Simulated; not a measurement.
Is this Cr₂B₃ structure stable?

It was relaxed at this level from a cell as deposited in COD.

Computed with an electronic-structure code, DFT PBE, scalar-relativistic, plane waves, PAW. Settings of the last relaxation (10-atom cell): 420 eV, 14×14×14 k points, Gaussian smearing of 0.10 eV, no spin polarisation.

```yaml
crystal:
  lattice:
    - [1.46673, -9.07267, 0.00000]
    - [1.46673, 9.07267, 0.00000]
    - [0.00000, 0.00000, 2.94493]
  atoms:
    - { symbol: Cr, position: [0.29725, 0.70275, 0.25000] }
    - { symbol: Cr, position: [0.70275, 0.29725, 0.75000] }
    - { symbol: Cr, position: [0.57182, 0.42818, 0.25000] }
    - { symbol: Cr, position: [0.42818, 0.57182, 0.75000] }
    - { symbol: B, position: [0.97636, 0.02364, 0.25000] }
    - { symbol: B, position: [0.02364, 0.97636, 0.75000] }
    - { symbol: B, position: [0.17265, 0.82735, 0.25000] }
    - { symbol: B, position: [0.82735, 0.17265, 0.75000] }
    - { symbol: B, position: [0.88107, 0.11893, 0.25000] }
    - { symbol: B, position: [0.11893, 0.88107, 0.75000] }
```

The zero of energy is the elements' standard structures at the same level; no fitted shifts are applied.

Task: These tests were run: energy against the elements; random kick, then relaxation without symmetry; phonons at Γ. What do they show?

Result:

```csv
test,result
energy against the elements,−0.43 eV/atom
"random kick, then relaxation without symmetry",returns
phonons at Γ,lowest optical mode 156 cm⁻¹
```

It fails none of these tests. Competing phases weren't compared here. Phonons away from Γ weren't computed.

Trial moments died out on the coarse mesh, so the last step has no spin; another magnetic start might hold. The kick test ran on a coarse mesh. The run for the phonons used a 14×14×14 k mesh and Fermi–Dirac smearing of 0.15 eV.

Wall time of the runs, where recorded: PBE single point (10 atoms), 4.4 s; PBE cell relaxation (2 runs, 10 atoms), 25 to 27 s each; PBE phonon run, 6.8 min. They ran on 4 threads of AMD EPYC 9R45 (Zen 5). Launch command: `dft run input.yaml --threads 4 --pin off --max-ram 8192MiB --backend cpu --events-out ev --progress --plain --runs-dir out`. The times give a sense of scale, and aren't a controlled comparison. The hosts were shared, so the times are rough. The program was a development build.
